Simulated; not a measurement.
Runs of the program on YZn. Symmetry: Pm-3m, No. 221, cubic system. Conventional cell: a = 3.560 Å, b = 3.560 Å, c = 3.560 Å, α = 90.00°, β = 90.00°, γ = 90.00°. Y (site symmetry m-3m) is surrounded by 8 Zn at 3.08 Å. Around Zn (site symmetry m-3m) lie 8 Y at 3.08 Å.

```csv
level,cell,target pressure (GPa),gap on the mesh (eV),pressure (GPa),relaxed volume (Å³/atom)
PBE,relaxed to 2 GPa,2,none,2.0,-
PBE,relaxed to 30 GPa,30,none,30.0,-
PBE,relaxed to 5 GPa,5,none,5.0,-
PBE,relaxed,-,none,0.0,22.95
LDA,relaxed,-,none,0.0,21.00
PBE,relaxed to 10 GPa,10,none,10.0,-
PBEsol,relaxed,-,none,0.0,(a)
PBE,relaxed to 20 GPa,20,none,20.0,-
```

Alike in all rows: task relaxation of cell and atoms; potentials or basis built-in PAW; no spin polarisation; k mesh 8 × 8 × 8; cutoff (eV) 420; smearing fermi-dirac 0.05 eV.

Task: Estimate the missing entries.

Result: (a) 21.87.

Caveats: the plane-wave basis is chosen anew once the cell has moved, so the energies of steps on either side of that aren't comparable; the volume moved by over 15 % (some runs); the PAW data sets come from PBE, with cores solved anew for the run's functional, which leaves a small shift of forces and pressure (some runs).

A k mesh can miss the band edges, and the runs leave out spin-orbit coupling on Y.

A gap of «none» marks a metal or a gap under the smearing width.

Wall times with 2 atoms in the input: PBE cell relaxation (6 runs), 3.3 to 4.6 s each; PBEsol cell relaxation, 3.8 s; LDA cell relaxation, 4.4 s. They ran on 2 threads of Arm Neoverse V1 or Arm Neoverse V2. Launch command: `dft run input.yaml --threads 2 --pin off --max-ram 5632MiB --backend cpu --events-out ev --progress --plain --runs-dir out`. This isn't a like-for-like benchmark. The hosts were shared, and the program was a development build.
